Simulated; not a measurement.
The system is CsI.

```
Cs I
1.0
     4.56670    0.00000    0.00000
     0.00000    4.56670    0.00000
     0.00000    0.00000    4.56670
Cs I
1 1
Direct
  0.97848 0.01066 0.98052
  0.49712 0.49622 0.50785
```

The cell isn't the ideal one: atoms moved at random, drawn with an rms of 0.1 Å.

```yaml
Program: an electronic-structure code
Task: relaxation of cell and atoms
Functional: B88-PBE
Potentials_or_basis: all-electron LAPW, relativistic spinors
Basis_error_allowed: 0.001 eV/atom
k_mesh: 4 × 4 × 4
Occupations: fermi-dirac, width 0.05 eV
Spin: non-collinear spin, ferromagnetic start, spin-orbit coupling
Starting_moments: "[[0.5, 0.0, 0.0], [0.0, 0.0, 0.0]] μB"
```

At the start: volume 47.62 Å³/atom.

Problem. Where does the relaxation end?

Solution. Over 5 steps the energy falls by 16.5 meV/atom and the volume is 51.92 Å³/atom (+9.0 %); space group Pm-3m (No. 221, to 0.05 Å); moment 0.00 μB per cell.

The path:
```csv
step,energy change (eV),largest force (eV/Å),volume (Å³)
1,0.0000,0.1278,95.24
2,-0.0190,0.0708,97.99
3,-0.0320,0.0219,102.61
4,-0.0329,0.0022,103.83
5,-0.0329,0.0022,103.83
```

Final structure:
```
CELL_PARAMETERS angstrom
4.70009 -0.00054 0.00117
-0.00054 4.69993 -0.00088
0.00117 -0.00088 4.70051
ATOMIC_POSITIONS crystal
Cs 0.98749 0.00368 0.99378
I 0.48810 0.50320 0.49459
```

Caveat: the starting moments weren't kept.

Time and hardware: the B88-PBE cell relaxation with spin-orbit coupling behind this (2 atoms in its input) needed 9 min (wall time) on one thread of AMD EPYC 7R43 (Zen 3), with a peak memory of 0.68 GiB. Command: `dft run input.yaml --threads 1 --pin off --max-ram 2560MiB --backend cpu --events-out ev --progress --plain --runs-dir out`. The host was shared, so the time is rough. The program was a development build.
